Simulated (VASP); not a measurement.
Runs of VASP 6.6.1 on ZrRu. Symmetry: Pm-3m, No. 221, cubic system. The conventional cell has a = 3.207 Å, b = 3.207 Å, c = 3.207 Å, α = 90.00°, β = 90.00°, γ = 90.00°. Zr (site symmetry m-3m) has 8 Ru at 2.78 Å as nearest neighbours. Around Ru (site symmetry m-3m) lie 8 Zr at 2.78 Å. 

```csv
task,cell,k mesh,cutoff (eV),gap on the mesh (eV),pressure (GPa),relaxed volume (Å³/atom)
relaxation of cell and atoms,relaxed,14 × 14 × 14,600,none,0.0,16.55
relaxation of cell and atoms,relaxed,6 × 6 × 6,600,none,-0.2,16.55
single point,"Pm-3m, 16.49 Å³/atom",6 × 6 × 6,520,none,(a),-
single point,"Pm-3m, 16.51 Å³/atom",14 × 14 × 14,520,none,0.4,-
```

Alike in all rows: level LDA; potentials or basis VASP PAW LDA potentials, release 64 (Zr_sv, Ru_pv); no spin polarisation; smearing gaussian 0.1 eV.

Problem. Fill in the values left out.

Solution. (a) 0.6.

A k mesh can miss the band edges, and the runs leave out spin-orbit coupling on Ru, Zr.

A gap of «none» marks a metal or a gap under the smearing width.

Wall times with 2 atoms in the input: LDA single point (2 runs), 9.1 to 35 s each; LDA cell relaxation (2 runs), 24 s to 2.4 min each. They ran on one MPI rank of Intel Xeon 6975P-C (Granite Rapids). Launch command: `mpirun -np 1 vasp_std > vasp.out`. This isn't a like-for-like benchmark. The hosts were shared with other jobs.
